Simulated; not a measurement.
The system is ScS.

```xyz
2
Lattice="0.0000 2.5830 2.5830 2.5830 0.0000 2.5830 2.5830 2.5830 0.0000" Properties=species:S:1:pos:R:3 pbc="T T T"
Sc    2.5830    2.5830    2.5830
S     0.0000    0.0000    0.0000
```

```yaml
Program: an electronic-structure code
Task: relaxation of cell and atoms
Functional: RPBE
Dispersion: D3(BJ)
Potentials_or_basis: built-in PAW
Cutoff: "420 eV (not typed: the program's choice for these potentials)"
k_mesh: 9 × 9 × 9
Occupations: fermi-dirac, width 0.05 eV
Spin: no spin polarisation
```

At the start: volume 17.23 Å³/atom.

Q: Where does the relaxation end?

A: It ends after 5 steps and the volume is 14.55 Å³/atom (-15.5 %); space group Fm-3m (No. 225, to 0.05 Å).

The path:
```
step  energy change (eV)  largest force (eV/Å)  volume (Å³)
   1              0.0000                0.0000        34.47
   2             -0.3581                0.0000        29.67
   3             -0.3629                0.0000        28.93
   4             -0.3634                0.0000        29.11
   5             -0.3622                0.0000        29.11
```

Final structure:
```
Sc S
1.0
     0.00000    2.44152    2.44152
     2.44152    0.00000    2.44152
     2.44152    2.44152    0.00000
Sc S
1 1
Cartesian
  2.4415 2.4415 2.4415
  0.0000 0.0000 0.0000
```

Caveat: the volume moved by over 15 %; the plane-wave basis is chosen anew once the cell has moved, so the energies of steps on either side of that aren't comparable; the volume moved by -16 % from the deposited cell, more than functionals usually miss; the PAW data sets come from PBE, with cores solved anew for the run's functional, which leaves a small shift of forces and pressure.

The RPBE+D3(BJ) cell relaxation behind this (2 atoms in its input) took 2.4 s on 2 threads of Arm Neoverse V2, with a peak memory of 0.31 GiB. The command was `dft run input.yaml --threads 2 --pin off --max-ram 5632MiB --backend cpu --events-out ev --progress --plain --runs-dir out`. The host was shared, and the program was a development build.
